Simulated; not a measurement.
NdN, 2 atoms in the cell. Symmetry: I4/mmm, No. 139, tetragonal system. Conventional cell: a = 3.629 Å, b = 3.629 Å, c = 5.235 Å, α = 90.00°, β = 90.00°, γ = 90.00°. Nd (site symmetry 4/mmm) has 6 N at 2.57 to 2.62 Å as nearest neighbours. N (site symmetry 4/mmm) has 6 Nd at 2.57 to 2.62 Å as nearest neighbours.  The cell isn't the ideal one: strain = 0.02.

| Property | Result |
| --- | --- |
| Program | unnamed code |
| Task | single point |
| Functional | PBE |
| Potentials or basis | all-electron LAPW, scalar-relativistic |
| Cutoff | 252 eV (chosen from the basis error) |
| Basis error allowed | 0.001 eV/atom |
| k mesh | 7 × 7 × 7 |
| Occupations | fermi-dirac, width 0.05 eV |
| Spin | collinear spin, ferromagnetic start |
| Starting moments | [3.0, 0.0] μB |

Potentials or basis: all-electron LAPW, scalar-relativistic.

The run is started by

```sh
$ dft run input.yaml --threads 2 --pin off --max-ram 6144MiB --backend cpu --events-out ev --progress --plain --runs-dir out
```

Hardware: 2 threads of Arm Neoverse V1, with other jobs on the host.

**Question.** How long does it take, and how much memory?

**Answer.** Run time: 110 s on 2 threads of Arm Neoverse V1 (shared host), peak memory 0.69 GiB. Counts: scf iterations 46, plane waves 331, k points 100, bands 28.
